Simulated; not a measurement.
**Two runs on LaSi2Ru2**

The cell comes from COD entry 1538187, which wasn't checked; take it as a given geometry. Its inner coordinates are ideal values, not refined ones.

First run: DFT, PBE, PAW with the program's default frozen-core files, scalar-relativistic.

Command: `dft run input.yaml --threads 2 --pin off --max-ram 6144MiB --backend cpu --events-out ev --progress --plain --runs-dir out` The run took 85 s on 2 threads of Intel(R) Xeon(R) Platinum 8259CL CPU @ 2.50GHz (Skylake/Cascade Lake), on a shared host, peak memory 0.84 GiB.

```yaml
crystal:
  lattice:
    - [-2.1098, 2.1098, 4.9753]
    - [2.1098, -2.1098, 4.9753]
    - [2.1098, 2.1098, -4.9753]
  atoms:
    - { symbol: La, position: [0.0, 0.0, 0.0] }
    - { symbol: Si, position: [0.375, 0.375, 0.0] }
    - { symbol: Si, position: [0.625, 0.625, 0.0] }
    - { symbol: Ru, position: [0.75, 0.25, 0.5] }
    - { symbol: Ru, position: [0.25, 0.75, 0.5] }
kpoints:
  mp_grid: { grid: [10, 10, 10] }
  band_path:
    path:
      - [0.0, 0.0, 0.0]
      - [0.0, 0.0, 0.5]
      - [0.25, 0.25, 0.25]
      - [0.0, 0.5, 0.0]
      - [0.0, 0.0, 0.0]
      - [0.5, 0.5, -0.5]
      - [0.2949556249, 0.7050443751, -0.2949556249]
      - [-0.2949556249, 0.2949556249, 0.2949556249]
      - [0.0, 0.0, 0.0]
    npoints: 14
scf:
  occupations: { method: fermi_dirac, width: 0.03 }
hamiltonian:
  xc: pbe
  pseudopotentials: { kind: paw }
output:
  forces: true
  stress: true
  eigenvalues: true
  efg: { contact_densities: true }
  populations: true
  bader: true
  dos: { projected: true, de: 0.2, e_range: [-14, 8] }
  write_density: true
  write_potential: true
  elf: true
  volumetric_format: npy
```

Result: converged; pressure -1.45 GPa; largest force 1.548 eV/Å; 6 SCF iterations.

Spin polarisation is left out, and whether a magnetic state lies lower isn't shown here.

Spin–orbit coupling is left out, though it moves levels of the heavy atoms by tenths of an eV or more.

The input is then changed:

```diff
@@ -10,4 +10,5 @@
     - { symbol: Ru, position: [0.75, 0.25, 0.5] }
     - { symbol: Ru, position: [0.25, 0.75, 0.5] }
+  symmetry: { detect: false }
 kpoints:
   mp_grid: { grid: [10, 10, 10] }
@@ -26,4 +27,5 @@
 scf:
   occupations: { method: fermi_dirac, width: 0.03 }
+  mixing: { algorithm: msr1, beta: 0.7 }
 hamiltonian:
   xc: pbe
@@ -35,9 +37,5 @@
   efg: { contact_densities: true }
   populations: true
-  bader: true
-  dos: { projected: true, de: 0.2, e_range: [-14, 8] }
-  write_density: true
-  write_potential: true
-  elf: true
-  volumetric_format: npy
+basis:
+  ecutwfc: "40.4 Ry"
```

(1) What does the second run give?

Answers

(1) It converged; pressure -1.46 GPa; largest force 1.549 eV/Å; 9 SCF iterations.
